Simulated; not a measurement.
Suppose AlPd takes space group P6/mmm (No. 191), with Al on 2d; Pd on 2c.

All numbers below come from DFT PBE, scalar-relativistic, plane waves, PAW. Cutoff 420 eV, Γ-centred mesh, Gaussian smearing, no spin polarisation.

The zero of energy is the elements' standard structures at the same level; no fitted shifts are applied.

**Question.** Which cell and coordinates does it relax to?

**Answer.**

Space group P6/mmm (No. 191). a = 4.660 Å, b = 4.660 Å, c = 4.809 Å, α = 90.00°, β = 90.00°, γ = 120.00°
| atom | site | symmetry | x | y | z |
| --- | --- | --- | --- | --- | --- |
| Al | 2d | -6m2 | 0.3333 | 0.6667 | 0.5000 |
| Pd | 2c | -6m2 | 0.3333 | 0.6667 | 0.0000 |

Around Al lie 2 Pd at 2.40 Å and 3 Al at 2.69 Å; Pd has 2 Al at 2.40 Å and 3 Pd at 2.69 Å. Another local minimum with the same sites may exist.

**Question.** And its energy and gap?

**Answer.** The formation energy is +0.26 eV/atom. The gap on the 12×12×10 mesh of the 4-atom cell is 0 eV (a metal). It can't be a ground state, since the elements alone are lower.

The last run used Gaussian smearing of 0.10 eV. A structure relaxed within its symmetry needn't be a true minimum. Another cell of AlPd relaxed alike, in P2_13 (a Materials Project cell), lies 1.16 eV/atom lower, so this cell isn't the stable form at this level.

Wall times, where recorded: PBE single point (2 runs, 4 atoms), 1.1 to 5.1 s each; PBE cell relaxation (3 runs, 4 to 8 atoms), 14 to 50 s each. They ran on one thread of Intel Xeon 6975P-C (Granite Rapids). This isn't a like-for-like benchmark. The hosts were shared, and the program was a development build.
